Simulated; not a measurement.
# Th₄H₁₅: field gradients at two levels of theory

Cell: a structure deposited in the COD, ions relaxed with PBE at fixed cell.

Space group I-43d (No. 220); a = 9.1100 Å.

```
site  Wyckoff  site symmetry       x       y       z
  Th      16c            .3.  0.2081  0.2081  0.2081
  H9      48e              1  0.3745  0.2215  0.4054
 H33      12a           -4..  0.3750  0.0000  0.2500
```

One atom of each set is listed; the run and its k-mesh use a cell of 38 atoms with edges of 7.89, 7.89, 7.89 Å.

First run. Computed with an electronic-structure code: DFT, PBE, plane waves and PAW, scalar-relativistic, 420 eV cutoff, Γ-centred 5×5×5 k-points, Fermi–Dirac smearing 0.05 eV.

| site | V_zz (10²¹ V/m²) | η |
| --- | --- | --- |
| Th | -8.45 | 0.00 |
| H9 | -0.48 | 0.25 |
| H33 | 0.048 | 0.00 |

Second run. The same atoms and settings, except that spin–orbit coupling is included (fully relativistic PAW files).

Question: What does the second run give?

Answer: 

```tsv
site	V_zz	η	change of V_zz
Th	-8.45	0.00	0.00
H9	-0.47	0.25	+0.01
H33	0.047	0.00	0.00
```

No V_zz moves by more than 0.01.

With no gap above 0.1 eV, as in a metal, the gradients converge slowly in k; expect changes of a tenth or more on a denser mesh.

Timing: of two timed runs behind this (inputs of 38 atoms), the shorter took 2.1 min of wall time and the longer 6.2 min, on one thread of Intel Xeon 6975P-C (Granite Rapids). Launch command: `dft run input.yaml --threads 1 --pin off --max-ram 3072MiB --backend cpu --events-out ev --progress --plain --runs-dir out`. The hosts were shared with other jobs. The program was a development build.
